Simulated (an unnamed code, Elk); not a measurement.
# Code against code: SnSb (Fm-3m)

```
Sn Sb
1.0
     0.00000    3.06500    3.06500
     3.06500    0.00000    3.06500
     3.06500    3.06500    0.00000
Sn Sb
1 1
Cartesian
  0.0000 0.0000 0.0000
  3.0650 3.0650 3.0650
```

Cell and positions are as listed in the database, not relaxed. Both programs use LDA, scalar-relativistic bands, a 6×6×6 mesh for the density and a 12×12×12 mesh for the levels. Elk 11.2.3 with local patches: APW+lo, RKmax 7.5, extra and conduction local orbitals on the fine mesh. The unnamed code: LAPW with a basis error target of 1 meV/atom.

How do the interband spectra along x compare, as means of ε₂ over windows of 3 eV (independent particles; Gaussian lines of σ = 0.15 eV in the unnamed code, Lorentzian lines of half width 0.11 eV in Elk)?

```
window (eV)   Elk  unnamed  unnamed/Elk
     3 to 6  3.58    3.33        0.93
     6 to 9  2.28    2.25        0.99
    9 to 12  0.68    0.64        0.95
   12 to 15  0.29    0.27        0.96
   15 to 18  0.13    0.12        0.91
   18 to 21  0.08    0.07           –
   21 to 24  0.16    0.16        1.00
```

Lorentzian tails move some weight between windows, most of all next to a gap or a strong peak.

And the Drude plasma energy along x?

Elk's sum at the mesh points (smearing 0.11 eV) gives 8.79 eV, the unnamed code's at the mesh points (smearing 0.027 eV) 10.30 eV, and a sum over the unnamed code's slopes with each state quadratic over its cell 8.68 eV. Sums at mesh points hang on mesh and smearing, so their spread is mostly sampling and not basis.

Known limits: coarse k mesh; these sums move with the mesh, by several per cent and more for small sheets.

Wall time with 2 atoms in the input: LDA band structure in the unnamed code, 99 s, on one thread of Arm Neoverse V1. Time covers all that its run computed. The hosts were shared, so the times are rough. The unnamed code was a development build.
